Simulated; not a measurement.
TiS under changes of volume

One of the cells (14.870 Å³/atom); the others are scaled copies at fixed shape and fractional positions:

```xyz
2
Lattice="3.2672 0.0000 0.0000 -1.6336 2.8295 0.0000 0.0000 0.0000 3.2171" Properties=species:S:1:pos:R:3 pbc="T T T"
Ti    1.6336    0.9432    0.0000
S     0.0000    0.0000    1.6085
```

The cell comes from a database or a generator and needn't be the stable form of this composition.

- Program: an electronic-structure code
- Functional: RPBE
- Potentials or basis: all-electron LAPW, scalar-relativistic
- Cutoff: 225 eV (chosen from the basis error)
- Basis error allowed: 0.002 eV/atom
- k mesh: 9 × 9 × 8
- Occupations: fermi-dirac, width 0.1 eV
- Spin: no spin polarisation
- Hubbard terms: Ti d U = 6.2 eV

```csv
volume (Å³/atom),energy over the lowest point (meV/atom),pressure (GPa)
13.978,?,?
14.275,249.23,28.2
14.572,194.38,29.3
14.870,140.56,28.0
15.167,89.99,26.2
15.465,43.11,24.2
15.762,0.00,22.2
```

Problem. What does the run at 13.978 Å³/atom give?

Solution. Energy over the lowest point 297.81 meV/atom; pressure 26.0 GPa.

Worked out: A Birch-Murnaghan fit of order 3 (a polynomial in V^(-2/3)) to the other rows has no minimum within the range. It gives 304.87 meV/atom at 13.978 Å³/atom, against the run's 297.81, and -dE/dV = 29.9 GPa, against 26.0.

Energies are extrapolated to zero smearing.

Caveats: U is the effective U less J, on atomic orbitals that reach past the spheres; U without spin polarisation on a metal has little footing (some runs).

Run times: 7 timed runs behind this (RPBE+U single point; inputs of 2 atoms) needed 26 to 94 s of wall time each (median 45 s), on one thread of Intel Xeon Platinum 8375C (Ice Lake). Launch command: `dft run input.yaml --threads 1 --pin off --max-ram 2560MiB --backend cpu --events-out ev --progress --plain --runs-dir out`. The hosts were shared with other jobs. The program was a development build.
